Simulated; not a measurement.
All numbers below come from DFT PBE, scalar-relativistic, plane waves, PAW. Settings: cutoff 420 eV, Γ-centred meshes no coarser than 0.19 Å⁻¹ for metals and 0.3 Å⁻¹ for insulators (2π included), Gaussian smearing.

Temperature and zero-point effects are left out. The comparison covers the computed candidates alone. The k mesh leaves about 4 meV/atom of noise in metals. No run is spin-polarised.

5 distinct structures were compared, and only named types are asked about.

(1) Which is lower for CdO, the rock salt or the zinc blende structure, and by how much?

(2) Which is lower for CdO, the zinc blende or the NaTl (B32) structure, and by how much?

(3) Which is lower for CdO, the NaTl (B32) or the wurtzite structure, and by how much?

## Answers

(1) The rock salt structure, by 14 meV/atom. It takes 13.5 Å³/atom against 16.9.

(2) The zinc blende structure, by 1275 meV/atom. It takes 16.9 Å³/atom against 13.9.

(3) The wurtzite structure, by 1286 meV/atom. It takes 16.9 Å³/atom against 13.9.

Timing: 12 of the runs behind this (inputs of 2 to 6 atoms) took 6.5 s to 7.3 min of wall time each (median 69 s), on 1 to 4 threads of various Arm Neoverse and Intel Xeon processors (where recorded). Some hosts were shared, so the times are rough. The program was a development build.
